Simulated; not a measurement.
The cell is COD entry 1011150, as deposited and not checked against the literature; nothing was relaxed. It is an old determination, and later ones may differ.

Bi$_{2}$Te$_{2}$S: DFT, PBE, all-electron LAPW, scalar-relativistic.

```yaml
crystal:
  lattice:
    - [2.1585286504, 1.2462270973, 10.0041877458]
    - [-2.1585286504, 1.2462270973, 10.0041877458]
    - [0.0, -2.4924541947, 10.0041877458]
  atoms:
    - { symbol: Bi, position: [0.608, 0.608, 0.608] }
    - { symbol: Bi, position: [0.392, 0.392, 0.392] }
    - { symbol: Te, position: [0.212, 0.212, 0.212] }
    - { symbol: Te, position: [0.788, 0.788, 0.788] }
    - { symbol: S, position: [0.0, 0.0, 0.0] }
kpoints:
  mp_grid: { grid: [7, 7, 7] }
  band_path:
    path:
      - [0.0, 0.0, 0.0]
      - [0.5, 0.5, 0.5]
      - [0.8229881199, 0.1770118801, 0.5]
      - [0.5, -0.1770118801, 0.1770118801]
      - [0.5, 0.0, 0.0]
      - [0.0, 0.0, 0.0]
      - [0.33850594, -0.33850594, 0.0]
      - [0.66149406, 0.0, 0.33850594]
      - [0.5, 0.0, 0.5]
    npoints: 8
scf:
  occupations: { method: fermi_dirac, width: 0.03 }
hamiltonian:
  xc: pbe
  pseudopotentials: { kind: all_electron, lapw: { basis_error: 0.001 } }
output:
  forces: true
  stress: true
  eigenvalues: true
  populations: true
  dos: { projected: true, de: 0.2, e_range: [-14, 8] }
```

Output:

```
Bi: projections on atomic orbitals take those of the free atom 1s2 2s2 2p6 3s2 3p6 3d10 4s2 4p6 4d10 4f14 5s2 5p6 5d10 6s2 6p3, of charge +0.00 (hamiltonian.pseudopotentials.projection_atoms)
Te: projections on atomic orbitals take those of the free atom 1s2 2s2 2p6 3s2 3p6 3d10 4s2 4p6 4d10 5s2 5p4, of charge +0.00 (hamiltonian.pseudopotentials.projection_atoms)
S: projections on atomic orbitals take those of the free atom 1s2 2s2 2p6 3s2 3p4, of charge +0.00 (hamiltonian.pseudopotentials.projection_atoms)
LAPW: plane waves up to 7.146 Å⁻¹, error target 1.0e-3 eV per atom; small_component_spin mean_spin; S in spheres of 1.461 Å, 14 of its electrons in bands, Dirac shells []; Te in spheres of 1.532 Å, 24 of its electrons in bands, Dirac shells []; Bi in spheres of 1.591 Å, 37 of its electrons in bands, Dirac shells []
Engine: dft
Pseudopotentials: kind: all_electron
Pseudopotential: Bi, LAPW, valence charge 37, Koelling and Harmon's equation, gaussian nucleus
Pseudopotential: Te, LAPW, valence charge 24, Koelling and Harmon's equation, gaussian nucleus
Pseudopotential: S, LAPW, valence charge 14, Koelling and Harmon's equation, gaussian nucleus
Functional definition: PBE
  parameter kappa = 0.804
  parameter beta = 0.06672455060314922
  exchange = pbe_x(kappa = kappa, mu = beta*pi^2/3)
  correlation = pbe_c(beta = beta)
Crystal: 5 atoms, lattice volume = 161.469 Å³
Basis set: ecut = 194.5795554747994 eV, 989 PW (Γ), FFT grids on a1−a3, a2−a3, a3, exchange–correlation at level 2
Bands: 82, of which v1, the nominal top of the filled ones, is band 68 counted from 1 (67 counted from 0)
Symmetry: 12 space group operations
Space group: R-3m (ITA 166), of the structure as read, at distance tolerance 5.4e-5 Å
k-points: 44 of 343
Non-local potential: Bi, projectors of the file, none
Non-local potential: Te, projectors of the file, none
Non-local potential: S, projectors of the file, none
Initial density: superposition of atomic densities (chi_scale 0.1, normalization cell, long waves kept (reshape's long-wave potential 0.67 eV rms))
Initial wavefunctions: plane waves of lowest kinetic energy (no species holds an atomic orbital)
Functional: x = pbe(κ = 0.804, μ = 0.2195149727645171), c = pbe(β = 0.06672455060314922)
iter 1 solved again at ethr=1.59e-3 eV; its pass at ethr=1.00e-1 eV (dr2=2.16e0 eV) is discarded
SCF iter   1: F=—  HF=-1552045.417270 eV  |F-HF|=—  |Δ(HF+E_count)|=         —  Δρ=2.34e-2  dr2=2.16e0  ethr=1.59e-3  ⟨swp⟩=2.0  Hψ=22164  notcnv=0
preconditioner: auto → Resta (q_TF=auto, 2.651 Å⁻¹)  ε∞=3.0  [insulator: Δε(μ)=0.368 eV  Ē_g=10.808 eV  σ=0.030 eV  W_gap=1.00  n_scr=44 (ndim 8)  ℏωp=15.5 eV  f_vac=0.101  D(μ)=0.00/eV (n_scr^D=0)  ε∞_Penn≈3.0]
iter 2 solved again at ethr=9.81e-5 eV; its pass at ethr=1.59e-3 eV (dr2=1.33e-1 eV) is discarded
SCF iter   2: F=—  HF=-1552044.717983 eV  |F-HF|=—  |Δ(HF+E_count)|=   6.99e-1  Δρ=7.22e-3  dr2=1.33e-1  ethr=9.81e-5  ⟨swp⟩=2.0  Hψ=18915  notcnv=0
SCF iter   3: F=—  HF=-1552044.721120 eV  |F-HF|=—  |Δ(HF+E_count)|=         —  Δρ=5.73e-3  dr2=1.04e-1  ethr=9.80e-5  ⟨swp⟩=2.0  Hψ=11123  notcnv=0
the basis was enlarged: its passes take 161.8 KiB over the memory plan, 2 of 2 planned eigensolver slots
SCF iter   4: F=—  HF=-1552044.732257 eV  |F-HF|=—  |Δ(HF+E_count)|=   1.11e-2  Δρ=2.25e-3  dr2=5.01e-2  ethr=7.64e-5  ⟨swp⟩=2.0  Hψ=10579  notcnv=0
SCF iter   5: F=—  HF=-1552044.726686 eV  |F-HF|=—  |Δ(HF+E_count)|=   5.57e-3  Δρ=6.40e-4  dr2=3.63e-3  ethr=3.68e-5  ⟨swp⟩=2.0  Hψ=10320  notcnv=0
SCF iter   6: F=—  HF=-1552044.726487 eV  |F-HF|=—  |Δ(HF+E_count)|=   1.99e-4  Δρ=2.25e-4  dr2=2.28e-4  ethr=2.67e-6  ⟨swp⟩=2.0  Hψ=10605  notcnv=0
SCF iter   7: F=—  HF=-1552044.726561 eV  |F-HF|=—  |Δ(HF+E_count)|=   7.37e-5  Δρ=9.85e-5  dr2=2.43e-5  ethr=1.67e-7  ⟨swp⟩=2.9  Hψ=10686  notcnv=0
SCF iter   8: F=—  HF=-1552044.726586 eV  |F-HF|=—  |Δ(HF+E_count)|=   2.52e-5  Δρ=4.31e-5  dr2=5.13e-6  ethr=1.79e-8  ⟨swp⟩=3.0  Hψ=10931  notcnv=0
SCF iter   9: F=—  HF=-1552044.726593 eV  |F-HF|=—  |Δ(HF+E_count)|=   7.18e-6  Δρ=1.28e-5  dr2=6.96e-7  ethr=3.77e-9  ⟨swp⟩=3.0  Hψ=11111  notcnv=0
SCF iter  10: F=-1552044.726594 eV  HF=-1552044.726594 eV  |F-HF|=2.33e-9  |Δ(HF+E_count)|=   6.25e-7  Δρ=3.83e-6  dr2=6.70e-8  ethr=5.12e-10  ⟨swp⟩=3.0  Hψ=11071  notcnv=0
SCF 1 converged in 10 iterations: F = -1552044.726594 eV  dr2 = 6.70e-8
NSCF: frozen V_eff on 65 k-points
SCF converged after 10 iterations
Free energy (F): -1552044.726594 eV
Harris-Foulkes:  -1552044.726594 eV  (|F-HF|=2.33e-9)
Internal energy: -1552044.726557 eV  (E = F + TS)
E sigma→0 (E₀):  -1552044.726575 eV
Entropy (-TS):   -0.000037 eV (-0.007 meV/atom)
Fermi energy:    11.072183 eV
--- Per-component energies (eV) ---
  E_band       = -8992.807321
  E_kinetic    = 1757486.724456
  E_xc         = -31889.179522
  E_electrostatic = -3277642.271492  (all electrons and nuclei)
  E_smearing   = -0.000037  (= −TS)
  E_closure    = 0.000000  (closes the sum)
  E_atoms      = -1552025.267821  (free atoms, spherical and without spin; not in F)
  Σ components = -1552044.726594   (vs F -1552044.726594, Δ=0.00e0)
  Basis errors (estimates in eV, not in F): energy 3.5e-4 per atom: plane waves 3.0e-4 (1.6e-4 summed), levels above the bands 2.7e-112, relativity 3.6e-8, radial functions 4.8e-5, core shells 1.1e-8; eigenvalues (radial functions only) 2.9e-6; not estimated: angular momenta, meshes, grids; target (lapw.basis_error) 1.0e-3; muffin-tin radii S 1.461 Å, Te 1.532 Å, Bi 1.591 Å
--- Forces (eV/Å), atoms counted from 1 ---
  atom   1  Bi    -0.00000000     0.00000000    -0.40867755
  atom   2  Bi     0.00000000    -0.00000000     0.40867755
  atom   3  Te    -0.00000000    -0.00000000     0.67698081
  atom   4  Te     0.00000000     0.00000000    -0.67698081
  atom   5  S      0.00000000     0.00000000     0.00000000
  max |Σ_I F_I| component: 7.23e-31 eV/Å
--- Stress (GPa, compression-positive) ---
       -1.045826       0.000000       0.000000
        0.000000      -1.045826       0.000000
        0.000000       0.000000      -1.830995
  P = ⅓ Tr σ = -1.3075 GPa (-13.075 kbar)
--- Band table (eV; the first three rows and the last of 44) ---
  k-point 0: bands = ["-194.4232", "-148.1950", "-148.1950", "-142.5689", "-142.5689", "-139.2057", "-139.2034", "-139.2034", "-137.7023", "-137.7023", "-137.7003", "-137.7003", "-137.7003", "-137.7003", "-137.6995", "-137.6995", "-137.6983", "-137.6983", "-137.6983", "-137.6983", "-137.6982", "-137.6982", "-98.2438", "-98.2438", "-98.2260", "-98.2260", "-98.2259", "-98.2259", "-80.8275", "-80.8275", "-80.8275", "-80.8275", "-80.8243", "-80.8243", "-25.5656", "-25.5644", "-25.5638", "-25.5638", "-25.5584", "-25.5584", "-25.5459", "-25.5459", "-25.5456", "-25.5456", "-12.1924", "-12.1924", "-12.1914", "-12.1914", "-12.1871", "-12.1855", "-12.1803", "-12.1803", "-12.1756", "-12.1756", "-2.6378", "-1.3298", "-0.7637", "2.1192", "2.1824", "8.5430", "8.6520", "8.6520", "8.9585", "9.7538", "9.7538", "10.3024", "10.3024", "10.9582", "11.1861", "11.9070", "11.9070", "13.1473", "13.3663", "13.3663", "16.5290", "16.7898", "17.3962", "17.3962", "17.7097", "17.8357", "17.8357", "18.6390"]
  k-point 1: bands = ["-194.4232", "-148.1950", "-148.1950", "-142.5689", "-142.5689", "-139.2057", "-139.2034", "-139.2034", "-137.7023", "-137.7023", "-137.7003", "-137.7003", "-137.7003", "-137.7003", "-137.6995", "-137.6995", "-137.6983", "-137.6983", "-137.6983", "-137.6983", "-137.6982", "-137.6982", "-98.2438", "-98.2438", "-98.2260", "-98.2260", "-98.2259", "-98.2259", "-80.8275", "-80.8275", "-80.8275", "-80.8275", "-80.8243", "-80.8243", "-25.5656", "-25.5644", "-25.5639", "-25.5634", "-25.5586", "-25.5583", "-25.5460", "-25.5457", "-25.5455", "-25.5453", "-12.1936", "-12.1918", "-12.1894", "-12.1885", "-12.1857", "-12.1847", "-12.1816", "-12.1812", "-12.1772", "-12.1755", "-2.4775", "-1.1821", "-0.6486", "1.9012", "2.1267", "7.7713", "8.2133", "8.3686", "8.7153", "9.5724", "9.7291", "9.9051", "9.9746", "10.1893", "12.2018", "12.5390", "12.7044", "13.1078", "13.2381", "13.4888", "15.7567", "16.5132", "17.5232", "17.6377", "18.1372", "18.3205", "18.3569", "18.8081"]
  k-point 2: bands = ["-194.4232", "-148.1950", "-148.1950", "-142.5689", "-142.5689", "-139.2057", "-139.2034", "-139.2034", "-137.7023", "-137.7023", "-137.7003", "-137.7003", "-137.7003", "-137.7003", "-137.6995", "-137.6995", "-137.6983", "-137.6983", "-137.6983", "-137.6983", "-137.6982", "-137.6982", "-98.2438", "-98.2438", "-98.2260", "-98.2260", "-98.2259", "-98.2259", "-80.8275", "-80.8275", "-80.8275", "-80.8275", "-80.8243", "-80.8243", "-25.5657", "-25.5645", "-25.5641", "-25.5626", "-25.5590", "-25.5581", "-25.5461", "-25.5453", "-25.5453", "-25.5446", "-12.1969", "-12.1932", "-12.1887", "-12.1841", "-12.1840", "-12.1825", "-12.1807", "-12.1789", "-12.1775", "-12.1755", "-2.0297", "-0.7960", "-0.3424", "1.3278", "1.8405", "6.8134", "7.5356", "7.8137", "7.9180", "8.7755", "9.0370", "9.8812", "10.0002", "10.2196", "11.9053", "12.6329", "12.8596", "13.5848", "13.7701", "14.5911", "14.9839", "16.9270", "17.4178", "18.4524", "18.4720", "19.0576", "19.5137", "19.6303"]
  k-point 43: bands = ["-194.4232", "-148.1950", "-148.1950", "-142.5689", "-142.5689", "-139.2057", "-139.2034", "-139.2034", "-137.7023", "-137.7023", "-137.7003", "-137.7003", "-137.7003", "-137.7003", "-137.6995", "-137.6995", "-137.6983", "-137.6983", "-137.6983", "-137.6983", "-137.6982", "-137.6982", "-98.2438", "-98.2438", "-98.2260", "-98.2260", "-98.2259", "-98.2259", "-80.8275", "-80.8275", "-80.8275", "-80.8275", "-80.8243", "-80.8243", "-25.5656", "-25.5644", "-25.5639", "-25.5634", "-25.5586", "-25.5583", "-25.5460", "-25.5457", "-25.5455", "-25.5453", "-12.1936", "-12.1918", "-12.1894", "-12.1885", "-12.1857", "-12.1847", "-12.1816", "-12.1812", "-12.1772", "-12.1755", "-2.4407", "-1.4399", "-0.2492", "1.3297", "2.5292", "7.8036", "8.3164", "8.3887", "8.6236", "9.3298", "9.4643", "9.9247", "10.2490", "10.6299", "11.7628", "12.2194", "12.5258", "13.3943", "13.4785", "13.7089", "16.1363", "16.6138", "16.9714", "17.4952", "17.5077", "18.5121", "18.5381", "18.9817"]
--- Löwdin populations: 5 sites ---
  site symbol       q [e]
     0     Bi     82.5059
     1     Bi     82.5059
     2     Te     52.1331
     3     Te     52.1331
     4      S     16.5559
  spilling = 0.000581 (of n_electrons = 286.000000)
```

populations.tsv:

```
# site	symbol	l	j	q
# orbitals = lowdin
# n_electrons = 286.000000
# spilling = 0.000581
# projection_atom_Bi: 1s2 2s2 2p6 3s2 3p6 3d10 4s2 4p6 4d10 4f14 5s2 5p6 5d10 6s2 6p3
# projection_atom_Te: 1s2 2s2 2p6 3s2 3p6 3d10 4s2 4p6 4d10 5s2 5p4
# projection_atom_S: 1s2 2s2 2p6 3s2 3p4
0	Bi	0_1S	-	2.000000
0	Bi	0_2S	-	2.000000
0	Bi	0_3S	-	1.999995
0	Bi	0_4S	-	1.999955
0	Bi	0_5S	-	1.999465
0	Bi	0_6S	-	1.970329
0	Bi	1_2P	-	6.000000
0	Bi	1_3P	-	6.000000
0	Bi	1_4P	-	5.999984
0	Bi	1_5P	-	5.998656
0	Bi	1_6P	-	2.538677
0	Bi	2_3D	-	10.000000
0	Bi	2_4D	-	10.000000
0	Bi	2_5D	-	9.998876
0	Bi	3_4F	-	14.000000
1	Bi	0_1S	-	2.000000
1	Bi	0_2S	-	2.000000
1	Bi	0_3S	-	1.999995
1	Bi	0_4S	-	1.999955
1	Bi	0_5S	-	1.999465
1	Bi	0_6S	-	1.970329
1	Bi	1_2P	-	6.000000
1	Bi	1_3P	-	6.000000
1	Bi	1_4P	-	5.999984
1	Bi	1_5P	-	5.998656
1	Bi	1_6P	-	2.538677
1	Bi	2_3D	-	10.000000
1	Bi	2_4D	-	10.000000
1	Bi	2_5D	-	9.998876
1	Bi	3_4F	-	14.000000
2	Te	0_1S	-	2.000000
2	Te	0_2S	-	1.999989
2	Te	0_3S	-	1.999838
2	Te	0_4S	-	1.997873
2	Te	0_5S	-	1.910154
2	Te	1_2P	-	6.000000
2	Te	1_3P	-	5.999990
2	Te	1_4P	-	5.999034
2	Te	1_5P	-	4.226996
2	Te	2_3D	-	10.000000
2	Te	2_4D	-	9.999214
3	Te	0_1S	-	2.000000
3	Te	0_2S	-	1.999989
3	Te	0_3S	-	1.999838
3	Te	0_4S	-	1.997873
3	Te	0_5S	-	1.910154
3	Te	1_2P	-	6.000000
3	Te	1_3P	-	5.999990
3	Te	1_4P	-	5.999034
3	Te	1_5P	-	4.226996
3	Te	2_3D	-	10.000000
3	Te	2_4D	-	9.999214
4	S	0_1S	-	1.999979
4	S	0_2S	-	1.998455
4	S	0_3S	-	1.883688
4	S	1_2P	-	5.999752
4	S	1_3P	-	4.674052
```

Run time: the run behind this (5 atoms in its input) took 55 s of wall time on 2 threads (processor not recorded). The program was a development build.
